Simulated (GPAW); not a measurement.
# InRh (Pm-3m) in GPAW: notebook

One crystal, InRh, is run at these levels: PBEsol+D3(BJ)+ATM, PBEsol+D4; tasks: relaxation of cell and atoms.

All numbers are computed with GPAW 26.7.0; they aren't measurements. Logs are shortened: lines on timing, memory, paths and dates and some standing lists are left out, and cuts for length are marked. The log counts tension as positive stress, the text compression.

### Step 1. The structure

It takes space group Pm-3m (No. 221, cubic). Conventional cell: a = 3.196 Å, b = 3.196 Å, c = 3.196 Å, α = 90.00°, β = 90.00°, γ = 90.00°. In (site symmetry m-3m) is surrounded by 8 Rh at 2.77 Å. Rh (site symmetry m-3m) has 8 In at 2.77 Å as nearest neighbours.

### Step 2. Relaxation of cell and atoms, PBEsol+D3(BJ)+ATM

run.py

```python
from ase import Atoms
from ase.calculators.mixing import SumCalculator
from ase.filters import FrechetCellFilter
from ase.io import write
from ase.optimize import BFGS
from dftd3.ase import DFTD3
from gpaw import GPAW, PW, setup_paths

setup_paths.insert(0, '.')

atoms = Atoms(['In', 'Rh'],
              cell=[[3.196, 0.0, 0.0],
                    [0.0, 3.196, 0.0],
                    [0.0, 0.0, 3.196]],
              scaled_positions=[[0.5, 0.5, 0.5],
                                [0.0, 0.0, 0.0]],
              pbc=True)

calc = GPAW(mode=PW(600),
            xc='PBEsol',
            kpts={'size': (8, 8, 8), 'gamma': True},
            occupations={'name': 'fermi-dirac', 'width': 0.05},
            nbands=25,
            convergence={'density': 1e-05, 'forces': 0.0001},
            maxiter=150,
            txt='gpaw.txt')
atoms.calc = SumCalculator([calc, DFTD3(damping='d3bj', params_tweaks=dict(method='pbesol', atm=True))])
opt = BFGS(FrechetCellFilter(atoms), trajectory='relax.traj', logfile='-')
done = opt.run(fmax=0.02, steps=60)
calc.write('gs.gpw')
write('result.traj', atoms)
print('Converged:', done)
print('Cell:', atoms.cell.cellpar().round(4))
print('Volume:', round(atoms.get_volume(), 4))
print(atoms.get_scaled_positions().round(5))
```

Potentials or basis: PAW data sets generated in the run's folder for this functional, pw.

Command:

```sh
$ gpaw-setup -f PBEsol In Rh
$ OMP_NUM_THREADS=1 python run.py
```

gpaw.txt:

```text
__  _  _
 | _ |_)|_||  |
 |__||  | ||/\| - 26.7.0

Input parameters:
  mode=PW(ecut=600.0),
  convergence={'density': 1e-05, 'forces': 0.0001},
  kpts=MonkhorstPack(size=(8, 8, 8), gamma=True),
  maxiter=150,
  nbands=25,
  occupations=Occupations(name='fermi-dirac', width=0.05),
  xc=XC(name='PBEsol')

Diagonalizing LCAO Hamiltonian
Converting LCAO to pw mode
   .-------.
  /|       |
 * |       |
 | |  In   |
 | .-------.
 |/       /
 Rh------*

Atoms  # Å, Bohr magnetons
|   | symbol |        x |        y |        z |    initial magnetic moments |
|---|--------|----------|----------|----------|-----------------------------|
| 0 |     In | 1.598000 | 1.598000 | 1.598000 | ( 0.0000,  0.0000,  0.0000) |
| 1 |     Rh | 0.000000 | 0.000000 | 0.000000 | ( 0.0000,  0.0000,  0.0000) |

Unit cell  # Å
| periodic |        x |        y |        z |  lengths |    angles |
|----------|----------|----------|----------|----------|-----------|
|      yes | 3.196000 | 0.000000 | 0.000000 | 3.196000 | 90.000000 |
|      yes | 0.000000 | 3.196000 | 0.000000 | 3.196000 | 90.000000 |
|      yes | 0.000000 | 0.000000 | 3.196000 | 3.196000 | 90.000000 |

Number of symmetries: 48
Symmetry operations  # r_c * U_cc + t_c -> r_c
|    | kind |            matrix            |
|----|------|------------------------------|
|  0 |  E   |  1, 0, 0,  0, 1, 0,  0, 0, 1 |
|  1 |  σ   |  1, 0, 0,  0, 1, 0,  0, 0,-1 |
|  2 |  σ   |  1, 0, 0,  0, 0, 1,  0, 1, 0 |
|  3 |  C4  |  1, 0, 0,  0, 0, 1,  0,-1, 0 |
|  4 |  C4  |  1, 0, 0,  0, 0,-1,  0, 1, 0 |
|  5 |  σ   |  1, 0, 0,  0, 0,-1,  0,-1, 0 |
|  6 |  σ   |  1, 0, 0,  0,-1, 0,  0, 0, 1 |
|  7 |  C2  |  1, 0, 0,  0,-1, 0,  0, 0,-1 |
|  8 |  σ   |  0, 1, 0,  1, 0, 0,  0, 0, 1 |
|  9 |  C2  |  0, 1, 0,  1, 0, 0,  0, 0,-1 |
| 10 |  C3  |  0, 1, 0,  0, 0, 1,  1, 0, 0 |
| 11 |  S6  |  0, 1, 0,  0, 0, 1, -1, 0, 0 |
| 12 |  S6  |  0, 1, 0,  0, 0,-1,  1, 0, 0 |
| 13 |  C3  |  0, 1, 0,  0, 0,-1, -1, 0, 0 |
| 14 |  C4  |  0, 1, 0, -1, 0, 0,  0, 0, 1 |
| 15 |  S4  |  0, 1, 0, -1, 0, 0,  0, 0,-1 |
| 16 |  C3  |  0, 0, 1,  1, 0, 0,  0, 1, 0 |
| 17 |  S6  |  0, 0, 1,  1, 0, 0,  0,-1, 0 |
| 18 |  σ   |  0, 0, 1,  0, 1, 0,  1, 0, 0 |
| 19 |  C4  |  0, 0, 1,  0, 1, 0, -1, 0, 0 |
| 20 |  C2  |  0, 0, 1,  0,-1, 0,  1, 0, 0 |
| 21 |  S4  |  0, 0, 1,  0,-1, 0, -1, 0, 0 |
| 22 |  S6  |  0, 0, 1, -1, 0, 0,  0, 1, 0 |
| 23 |  C3  |  0, 0, 1, -1, 0, 0,  0,-1, 0 |
| 24 |  S6  |  0, 0,-1,  1, 0, 0,  0, 1, 0 |
| 25 |  C3  |  0, 0,-1,  1, 0, 0,  0,-1, 0 |
| 26 |  C4  |  0, 0,-1,  0, 1, 0,  1, 0, 0 |
| 27 |  σ   |  0, 0,-1,  0, 1, 0, -1, 0, 0 |
| 28 |  S4  |  0, 0,-1,  0,-1, 0,  1, 0, 0 |
| 29 |  C2  |  0, 0,-1,  0,-1, 0, -1, 0, 0 |
| 30 |  C3  |  0, 0,-1, -1, 0, 0,  0, 1, 0 |
| 31 |  S6  |  0, 0,-1, -1, 0, 0,  0,-1, 0 |
| 32 |  C4  |  0,-1, 0,  1, 0, 0,  0, 0, 1 |
| 33 |  S4  |  0,-1, 0,  1, 0, 0,  0, 0,-1 |
[... 181 lines left out ...]
Fermi level: 10.977
Eigenvalues  # (at kpt = [0.000, 0.000, 0.000])
| band index |      eig [eV] | occ [0-2] |
|------------|---------------|-----------|
|          0 |       -35.092 |     2.000 |
|        ... |               |           |
|          6 |        -3.387 |     2.000 |
|          7 |        -3.387 |     2.000 |
|          8 |         0.464 |     2.000 |
|          9 |         7.589 |     2.000 |
|         10 |         7.589 |     2.000 |
|         11 |         9.766 |     2.000 |
[... 8 lines left out ...]
|         20 |        27.249 |     0.000 |
|         21 |        27.249 |     0.000 |
|        ... |               |           |
|         24 |        34.232 |     0.000 |

No gap
No difference between direct/indirect transitions

Stress tensor  # eV/Ang^3
|        x |        y |        z |
|----------|----------|----------|
| 0.002778 | 0.000000 | 0.000000 |
| 0.000000 | 0.002778 | 0.000000 |
| 0.000000 | 0.000000 | 0.002778 |

Forces  # eV/Ang
|       x |       y |        z |
|---------|---------|----------|
| 0.00000 | 0.00000 |  0.00000 |  # In   0
| 0.00000 | 0.00000 | -0.00000 |  # Rh   1

Interpolating wave functions to new cell

            In

       Rh

Atoms  # Å, Bohr magnetons
|   | symbol |        x |        y |        z |    initial magnetic moments |
|---|--------|----------|----------|----------|-----------------------------|
| 0 |     In | 1.592443 | 1.592443 | 1.592443 | ( 0.0000,  0.0000,  0.0000) |
| 1 |     Rh | 0.000000 | 0.000000 | 0.000000 | ( 0.0000,  0.0000,  0.0000) |

Unit cell  # Å
| periodic |         x |         y |         z |  lengths |    angles |
|----------|-----------|-----------|-----------|----------|-----------|
|      yes |  3.184887 | -0.000000 | -0.000000 | 3.184887 | 90.000000 |
|      yes | -0.000000 |  3.184887 |  0.000000 | 3.184887 | 90.000000 |
|      yes | -0.000000 |  0.000000 |  3.184887 | 3.184887 | 90.000000 |

Number of symmetries: 48
Symmetry operations  # r_c * U_cc + t_c -> r_c
|    | kind |            matrix            |
|----|------|------------------------------|
|  0 |  E   |  1, 0, 0,  0, 1, 0,  0, 0, 1 |
|  1 |  σ   |  1, 0, 0,  0, 1, 0,  0, 0,-1 |
|  2 |  σ   |  1, 0, 0,  0, 0, 1,  0, 1, 0 |
|  3 |  C4  |  1, 0, 0,  0, 0, 1,  0,-1, 0 |
|  4 |  C4  |  1, 0, 0,  0, 0,-1,  0, 1, 0 |
|  5 |  σ   |  1, 0, 0,  0, 0,-1,  0,-1, 0 |
|  6 |  σ   |  1, 0, 0,  0,-1, 0,  0, 0, 1 |
|  7 |  C2  |  1, 0, 0,  0,-1, 0,  0, 0,-1 |
|  8 |  σ   |  0, 1, 0,  1, 0, 0,  0, 0, 1 |
|  9 |  C2  |  0, 1, 0,  1, 0, 0,  0, 0,-1 |
| 10 |  C3  |  0, 1, 0,  0, 0, 1,  1, 0, 0 |
| 11 |  S6  |  0, 1, 0,  0, 0, 1, -1, 0, 0 |
| 12 |  S6  |  0, 1, 0,  0, 0,-1,  1, 0, 0 |
| 13 |  C3  |  0, 1, 0,  0, 0,-1, -1, 0, 0 |
| 14 |  C4  |  0, 1, 0, -1, 0, 0,  0, 0, 1 |
| 15 |  S4  |  0, 1, 0, -1, 0, 0,  0, 0,-1 |
| 16 |  C3  |  0, 0, 1,  1, 0, 0,  0, 1, 0 |
| 17 |  S6  |  0, 0, 1,  1, 0, 0,  0,-1, 0 |
| 18 |  σ   |  0, 0, 1,  0, 1, 0,  1, 0, 0 |
| 19 |  C4  |  0, 0, 1,  0, 1, 0, -1, 0, 0 |
| 20 |  C2  |  0, 0, 1,  0,-1, 0,  1, 0, 0 |
| 21 |  S4  |  0, 0, 1,  0,-1, 0, -1, 0, 0 |
| 22 |  S6  |  0, 0, 1, -1, 0, 0,  0, 1, 0 |
| 23 |  C3  |  0, 0, 1, -1, 0, 0,  0,-1, 0 |
| 24 |  S6  |  0, 0,-1,  1, 0, 0,  0, 1, 0 |
| 25 |  C3  |  0, 0,-1,  1, 0, 0,  0,-1, 0 |
| 26 |  C4  |  0, 0,-1,  0, 1, 0,  1, 0, 0 |
| 27 |  σ   |  0, 0,-1,  0, 1, 0, -1, 0, 0 |
| 28 |  S4  |  0, 0,-1,  0,-1, 0,  1, 0, 0 |
| 29 |  C2  |  0, 0,-1,  0,-1, 0, -1, 0, 0 |
| 30 |  C3  |  0, 0,-1, -1, 0, 0,  0, 1, 0 |
| 31 |  S6  |  0, 0,-1, -1, 0, 0,  0,-1, 0 |
| 32 |  C4  |  0,-1, 0,  1, 0, 0,  0, 0, 1 |
| 33 |  S4  |  0,-1, 0,  1, 0, 0,  0, 0,-1 |
[... 179 lines left out ...]
Fermi level: 11.148
Eigenvalues  # (at kpt = [0.000, 0.000, 0.000])
| band index |      eig [eV] | occ [0-2] |
|------------|---------------|-----------|
|          0 |       -34.945 |     2.000 |
|        ... |               |           |
|          6 |        -3.237 |     2.000 |
|          7 |        -3.237 |     2.000 |
|          8 |         0.544 |     2.000 |
|          9 |         7.707 |     2.000 |
|         10 |         7.707 |     2.000 |
|         11 |         9.920 |     2.000 |
[... 8 lines left out ...]
|         20 |        27.442 |     0.000 |
|         21 |        27.442 |     0.000 |
|        ... |               |           |
|         24 |        34.617 |     0.000 |

No gap
No difference between direct/indirect transitions

Stress tensor  # eV/Ang^3
|         x |         y |         z |
|-----------|-----------|-----------|
| -0.008666 |  0.000000 |  0.000000 |
|  0.000000 | -0.008666 |  0.000000 |
|  0.000000 |  0.000000 | -0.008666 |

Forces  # eV/Ang
|        x |        y |        z |
|----------|----------|----------|
|  0.00000 |  0.00000 |  0.00000 |  # In   0
| -0.00000 | -0.00000 | -0.00000 |  # Rh   1

Interpolating wave functions to new cell

            In

       Rh

Atoms  # Å, Bohr magnetons
|   | symbol |         x |        y |         z |    initial magnetic moments |
|---|--------|-----------|----------|-----------|-----------------------------|
| 0 |     In |  1.583160 | 1.583160 |  1.583160 | ( 0.0000,  0.0000,  0.0000) |
| 1 |     Rh | -0.000000 | 0.000000 | -0.000000 | ( 0.0000,  0.0000,  0.0000) |

Unit cell  # Å
| periodic |         x |        y |         z |  lengths |    angles |
|----------|-----------|----------|-----------|----------|-----------|
|      yes |  3.166321 | 0.000000 | -0.000000 | 3.166321 | 90.000000 |
|      yes |  0.000000 | 3.166321 |  0.000000 | 3.166321 | 90.000000 |
|      yes | -0.000000 | 0.000000 |  3.166321 | 3.166321 | 90.000000 |

Number of symmetries: 48
Symmetry operations  # r_c * U_cc + t_c -> r_c
|    | kind |            matrix            |
|----|------|------------------------------|
|  0 |  E   |  1, 0, 0,  0, 1, 0,  0, 0, 1 |
|  1 |  σ   |  1, 0, 0,  0, 1, 0,  0, 0,-1 |
|  2 |  σ   |  1, 0, 0,  0, 0, 1,  0, 1, 0 |
|  3 |  C4  |  1, 0, 0,  0, 0, 1,  0,-1, 0 |
|  4 |  C4  |  1, 0, 0,  0, 0,-1,  0, 1, 0 |
|  5 |  σ   |  1, 0, 0,  0, 0,-1,  0,-1, 0 |
|  6 |  σ   |  1, 0, 0,  0,-1, 0,  0, 0, 1 |
|  7 |  C2  |  1, 0, 0,  0,-1, 0,  0, 0,-1 |
|  8 |  σ   |  0, 1, 0,  1, 0, 0,  0, 0, 1 |
|  9 |  C2  |  0, 1, 0,  1, 0, 0,  0, 0,-1 |
| 10 |  C3  |  0, 1, 0,  0, 0, 1,  1, 0, 0 |
| 11 |  S6  |  0, 1, 0,  0, 0, 1, -1, 0, 0 |
| 12 |  S6  |  0, 1, 0,  0, 0,-1,  1, 0, 0 |
| 13 |  C3  |  0, 1, 0,  0, 0,-1, -1, 0, 0 |
| 14 |  C4  |  0, 1, 0, -1, 0, 0,  0, 0, 1 |
| 15 |  S4  |  0, 1, 0, -1, 0, 0,  0, 0,-1 |
| 16 |  C3  |  0, 0, 1,  1, 0, 0,  0, 1, 0 |
| 17 |  S6  |  0, 0, 1,  1, 0, 0,  0,-1, 0 |
| 18 |  σ   |  0, 0, 1,  0, 1, 0,  1, 0, 0 |
| 19 |  C4  |  0, 0, 1,  0, 1, 0, -1, 0, 0 |
| 20 |  C2  |  0, 0, 1,  0,-1, 0,  1, 0, 0 |
| 21 |  S4  |  0, 0, 1,  0,-1, 0, -1, 0, 0 |
| 22 |  S6  |  0, 0, 1, -1, 0, 0,  0, 1, 0 |
| 23 |  C3  |  0, 0, 1, -1, 0, 0,  0,-1, 0 |
| 24 |  S6  |  0, 0,-1,  1, 0, 0,  0, 1, 0 |
| 25 |  C3  |  0, 0,-1,  1, 0, 0,  0,-1, 0 |
| 26 |  C4  |  0, 0,-1,  0, 1, 0,  1, 0, 0 |
| 27 |  σ   |  0, 0,-1,  0, 1, 0, -1, 0, 0 |
| 28 |  S4  |  0, 0,-1,  0,-1, 0,  1, 0, 0 |
| 29 |  C2  |  0, 0,-1,  0,-1, 0, -1, 0, 0 |
| 30 |  C3  |  0, 0,-1, -1, 0, 0,  0, 1, 0 |
| 31 |  S6  |  0, 0,-1, -1, 0, 0,  0,-1, 0 |
| 32 |  C4  |  0,-1, 0,  1, 0, 0,  0, 0, 1 |
| 33 |  S4  |  0,-1, 0,  1, 0, 0,  0, 0,-1 |
[... 180 lines left out ...]
Fermi level: 11.440
Eigenvalues  # (at kpt = [0.000, 0.000, 0.000])
| band index |      eig [eV] | occ [0-2] |
|------------|---------------|-----------|
|          0 |       -34.696 |     2.000 |
|        ... |               |           |
|          6 |        -2.983 |     2.000 |
|          7 |        -2.983 |     2.000 |
|          8 |         0.681 |     2.000 |
|          9 |         7.910 |     2.000 |
|         10 |         7.910 |     2.000 |
|         11 |        10.181 |     2.000 |
[... 8 lines left out ...]
|         20 |        27.769 |     0.000 |
|         21 |        27.769 |     0.000 |
|        ... |               |           |
|         24 |        35.133 |     0.000 |

No gap
No difference between direct/indirect transitions

Stress tensor  # eV/Ang^3
|         x |         y |         z |
|-----------|-----------|-----------|
| -0.029240 | -0.000000 |  0.000000 |
| -0.000000 | -0.029240 |  0.000000 |
|  0.000000 |  0.000000 | -0.029240 |

Forces  # eV/Ang
|        x |       y |        z |
|----------|---------|----------|
|  0.00000 | 0.00000 |  0.00000 |  # In   0
| -0.00000 | 0.00000 | -0.00000 |  # Rh   1

# Writing to gs.gpw (mode='')
```

It took 60 s on 1 thread of Arm Neoverse V1, shared host; peak memory 0.19 GiB.

What came out:

* Free energy: -13.2708 eV
* Relaxed volume: 15.87 Å³/atom
* Relaxed cell: a = 3.166 Å, b = 3.166 Å, c = 3.166 Å, α = 90.00°, β = 90.00°, γ = 90.00°
* Space group after relaxing (to 0.05 Å): Pm-3m (No. 221)
* Energy gained by relaxing: 6.7 meV/atom
* Ionic steps: 3
* Pressure after relaxing: 0.1 GPa
* Band gap on the k mesh: none (metal or under the smearing width)
* Dispersion energy per atom: -0.505 eV

The path:
```
step  energy change (eV)  largest force (eV/Å)  pressure (GPa)  volume (Å³)
   1              0.0000                0.0000           -4.79        32.65
   2             -0.0084                0.0000           -3.03        32.31
   3             -0.0135                0.0000            0.13        31.74
```

Final structure:
```
In Rh
1.0
     3.16632    0.00000    0.00000
     0.00000    3.16632    0.00000
     0.00000    0.00000    3.16632
In Rh
1 1
Direct
  0.50000 0.50000 0.50000
  0.00000 0.00000 0.00000
```

Caveat: the real-space grid changes only in steps as the cell moves; pairwise dispersion overbinds metals, which lowers pressure and volume.

### Step 3. Relaxation of cell and atoms, PBEsol+D4

run.py: that of step 2 with these lines changed.

```diff
@@ -5,3 +5,3 @@
 from ase.optimize import BFGS
-from dftd3.ase import DFTD3
+from dftd4.ase import DFTD4
 from gpaw import GPAW, PW, setup_paths
@@ -26,3 +26,3 @@
             txt='gpaw.txt')
-atoms.calc = SumCalculator([calc, DFTD3(damping='d3bj', params_tweaks=dict(method='pbesol', atm=True))])
+atoms.calc = SumCalculator([calc, DFTD4(method='pbesol')])
 opt = BFGS(FrechetCellFilter(atoms), trajectory='relax.traj', logfile='-')
```

Potentials or basis: PAW data sets generated in the run's folder for this functional, pw.

Command:

```sh
$ gpaw-setup -f PBEsol In Rh
$ OMP_NUM_THREADS=1 python run.py
```

Run time: 58 s. Hardware: 1 thread of Arm Neoverse V1, shared host; peak memory 0.19 GiB.

Results (log left out):

- Free energy: -13.0320 eV
- Relaxed volume: 15.96 Å³/atom
- Relaxed cell: a = 3.172 Å, b = 3.172 Å, c = 3.172 Å, α = 90.00°, β = 90.00°, γ = 90.00°
- Space group after relaxing (to 0.05 Å): Pm-3m (No. 221)
- Energy gained by relaxing: 4.3 meV/atom
- Ionic steps: 3
- Pressure after relaxing: 0.1 GPa
- Band gap on the k mesh: none (metal or under the smearing width)
- Dispersion energy per atom: -0.383 eV

The path:
| step | energy change (eV) | largest force (eV/Å) | pressure (GPa) | volume (Å³) |
| --- | --- | --- | --- | --- |
| 1 | 0.0000 | 0.0000 | -3.82 | 32.65 |
| 2 | -0.0052 | 0.0000 | -2.41 | 32.37 |
| 3 | -0.0086 | 0.0000 | 0.09 | 31.92 |

Final structure:
```
In Rh
1.0
     3.17227    0.00000    0.00000
     0.00000    3.17227    0.00000
     0.00000    0.00000    3.17227
In Rh
1 1
Direct
  0.50000 0.50000 0.50000
  0.00000 0.00000 0.00000
```

Levels at points of the mesh, in eV from the Fermi level:
| k point | band 10 | band 11 | band 12 | band 13 | band 14 | band 15 | band 16 | band 17 | band 18 | band 19 |
| --- | --- | --- | --- | --- | --- | --- | --- | --- | --- | --- |
| (0.00, 0.00, 0.00) | -3.50 | -3.50 | -1.25 | -1.25 | -1.25 | 4.55 | 4.55 | 4.55 | 11.27 | 11.89 |
| (0.50, 0.00, 0.00) | -6.39 | -3.54 | -2.72 | -2.72 | -1.38 | 0.03 | 10.22 | 10.93 | 10.93 | 11.85 |
| (0.50, 0.50, 0.00) | -3.10 | -2.47 | -2.47 | -1.82 | -1.82 | -0.55 | 3.07 | 3.73 | 10.08 | 11.73 |
| (0.50, 0.50, 0.50) | -4.96 | -4.96 | -0.49 | -0.49 | 0.32 | 4.32 | 4.32 | 4.32 | 5.77 | 5.77 |

Caveat: the real-space grid changes only in steps as the cell moves; pairwise dispersion overbinds metals, which lowers pressure and volume.
